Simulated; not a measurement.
**Relaxing Ni₃Sb**

The calculation used DFT PBE, scalar-relativistic, plane waves, PAW.

The start is a database structure of Ni₃Sb, space group Pmmn (No. 59).

The final relaxation ran on this input, with the default PAW datasets:

```yaml
crystal:
  lattice:
    - [4.301, 0.0, 0.0]
    - [0.0, 5.35, 0.0]
    - [0.0, 0.0, 4.526]
  atoms:
    - { symbol: Ni, position: [0.0, 0.25, 0.167] }
    - { symbol: Ni, position: [0.0, 0.75, 0.167] }
    - { symbol: Ni, position: [0.5, 0.75, 0.833] }
    - { symbol: Ni, position: [0.5, 0.25, 0.833] }
    - { symbol: Ni, position: [0.5, 0.0, 0.33] }
    - { symbol: Ni, position: [0.0, 0.5, 0.67] }
    - { symbol: Sb, position: [0.0, 0.0, 0.67] }
    - { symbol: Sb, position: [0.5, 0.5, 0.33] }
basis:
  ecutwfc: 420
kpoints:
  mp_grid: { grid: [10, 8, 8] }
hamiltonian:
  xc: pbe
scf:
  occupations: { method: gaussian, width: 0.1 }
output:
  forces: true
  stress: true
  eigenvalues: true
relax:
  adjacent_minimum: "off"
  f_tol: 0.01
  max_steps: 80
  cell: { stress_tol: 0.05 }
```

Launched as:

```bash
dft run input.yaml --threads 4 --pin off --max-ram 10240MiB --backend cpu --events-out ev --progress --plain --runs-dir out
```

The run took 2.4 min on 4 threads of Arm Neoverse V2 (shared host), peak memory 1.2 GiB.

End of the output:

```
SCF converged after 6 iterations
Free energy (F): -48008.381799 eV
Harris-Foulkes:  -48008.381799 eV  (|F-HF|=7.28e-12)
Internal energy: -48008.350829 eV  (E = F + TS)
E sigma→0 (E₀):  -48008.366314 eV
Entropy (-TS):   -0.030970 eV (-3.871 meV/atom)
Fermi energy:    18.022526 eV
--- Per-component energies (eV) ---
  E_band       = -1816.933383
  E_kinetic    = 2128.485318
  E_local      = -24255.642030  (includes V_loc(G=0)·N_el)
  E_nonlocal   = 4579.609526
  E_hartree    = 10397.933646
  E_xc         = -786.664887
  E_vxc        = -850.515053  (∫ρ·V_xc dr)
  E_paw        = -18969.920730  (= ΣΔE_a)
  E_vpaw       = -4214.741309  (= ΣTr[D̂ρ^β])
  E_aug_tail   = 0.003001  (compensation charges beyond the density's cutoff)
  E_ewald      = -21102.154673
  E_smearing   = -0.030970  (= −TS)
  E_closure    = 0.000000  (closes the sum)
  Σ components = -48008.381799   (vs F -48008.381799, Δ=0.00e0)
--- Forces (eV/Å), atoms counted from 1 ---
  atom   1  Ni     0.00000000    -0.00011392    -0.00005461
  atom   2  Ni     0.00000000     0.00011392    -0.00005461
  atom   3  Ni     0.00000000    -0.00011392     0.00005461
  atom   4  Ni     0.00000000     0.00011392     0.00005461
  atom   5  Ni     0.00000000     0.00000000    -0.00030162
  atom   6  Ni     0.00000000     0.00000000     0.00030162
  atom   7  Sb     0.00000000     0.00000000     0.00031076
  atom   8  Sb     0.00000000     0.00000000    -0.00031076
  max |Σ_I F_I| component: 1.39e-17 eV/Å
--- Stress (GPa, compression-positive) ---
        0.004546       0.000000       0.000000
        0.000000       0.003805       0.000000
        0.000000       0.000000      -0.006845
  P = ⅓ Tr σ = 0.0005 GPa (0.005 kbar)
--- Relaxed structure (6 steps of the walk, 5 accepted, 1 SCFs on fresh bases) ---
  F+E_penalty+E_count = -48008.38179893 eV   max|allowed force component| = 3.108e-4 eV/Å   (the final SCF, on the basis selected at the relaxed cell)
  cell:  # Å, volume = 103.9226 Å³
    - [4.287223, 0.0, 0.0]
    - [0.0, 5.327240, 0.0]
    - [0.0, 0.0, 4.550213]
  atoms:
    - { symbol: Ni, position: [0.000000, 0.250505, 0.171126] }
    - { symbol: Ni, position: [0.000000, 0.749495, 0.171126] }
    - { symbol: Ni, position: [0.5, 0.750505, 0.828874] }
    - { symbol: Ni, position: [0.5, 0.249495, 0.828874] }
    - { symbol: Ni, position: [0.5, 0.000000, 0.315999] }
    - { symbol: Ni, position: [0.000000, 0.500000, 0.684001] }
    - { symbol: Sb, position: [0.000000, 0.000000, 0.677245] }
    - { symbol: Sb, position: [0.5, 0.500000, 0.322755] }
```

Total energies depend on the potentials used, so only differences within one code and one set of settings carry meaning.

The result has space group Pmmn (No. 59). Ni on Wyckoff site e (4 atoms of the primitive cell) is coordinated by 8 Ni at 2.58–2.69 Å and 4 Sb at 2.61–2.66 Å; Ni on Wyckoff site b (2 atoms of the primitive cell) is coordinated by 8 Ni at 2.58–2.69 Å and 4 Sb at 2.66–2.70 Å; Sb is coordinated by 12 Ni at 2.61–2.70 Å.

Against the elements it lies at -0.13 eV/atom. The zero of energy is the elements' standard structures at the same level; no fitted shifts are applied.

The k mesh leaves about 4 meV/atom of noise in metals. Spin–orbit coupling is left out.

A structure relaxed within its symmetry needn't be a true minimum.